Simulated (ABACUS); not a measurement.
The system is InNi3N.

```xyz
5
Lattice="3.8399 0.0000 0.0000 0.0000 3.8399 0.0000 0.0000 0.0000 3.8399" Properties=species:S:1:pos:R:3 pbc="T T T"
In    0.0000    0.0000    0.0000
Ni    0.0000    1.9199    1.9199
Ni    1.9199    0.0000    1.9199
Ni    1.9199    1.9199    0.0000
N     1.9199    1.9199    1.9199
```

The cell comes from a database or a generator and needn't be the stable form of this composition.

- Program: ABACUS 3.10.1
- Task: single point
- Functional: PBE
- Potentials or basis: PseudoDojo NC SR 0.4.1 PBE standard
- Cutoff: 1333 eV
- Density cutoff: 5333 eV
- Basis: plane waves
- k mesh: 7 × 7 × 7
- Occupations: fermi-dirac, width 0.05 eV
- Spin: collinear spin, ferromagnetic start
- Starting moments: [0.0, 1.0, 1.0, 1.0, 0.0] μB

On this cell: pressure 5.8 GPa; largest force zero by symmetry; net moment 0.00 μB per cell; band gap on the k mesh none (metal or under the smearing width).

The same run follows on a disturbed copy (atoms moved at random, drawn with an rms of 0.05 Å):

```xyz
5
Lattice="3.8399 0.0000 0.0000 0.0000 3.8399 0.0000 0.0000 0.0000 3.8399" Properties=species:S:1:pos:R:3 pbc="T T T"
In   -0.0531    0.0361   -0.0214
Ni    0.0602    1.9009    1.9335
Ni    1.9064   -0.0155    1.9441
Ni    1.9034    1.9330   -0.0058
N     1.9338    1.9354    1.9139
```

Q: What changes?

A: The energy (extrapolated to zero smearing) moves by +9.1 meV/atom; pressure 6.3 GPa; largest force 0.753 eV/Å; net moment 0.00 μB per cell; band gap on the k mesh none (metal or under the smearing width).

Forces on the atoms (eV/Å):
```
In   0.303 -0.266  0.281
Ni  -0.714  0.161 -0.178
Ni   0.024  0.341 -0.208
Ni   0.035  0.069  0.097
N    0.353 -0.305  0.007
```

Stress tensor (GPa, compression positive):
```
 6.54 -0.01  0.14
-0.01  6.31 -0.13
 0.14 -0.13  6.15
```

Cost: of two timed runs behind this (PBE single point; inputs of 5 atoms), the shorter took 38 s of wall time and the longer 4.9 min, on 4 MPI ranks of Intel Xeon Platinum 8488C (Sapphire Rapids). Launch command: `OMP_NUM_THREADS=1 mpirun -np 4 abacus > log`. The hosts were shared with other jobs.
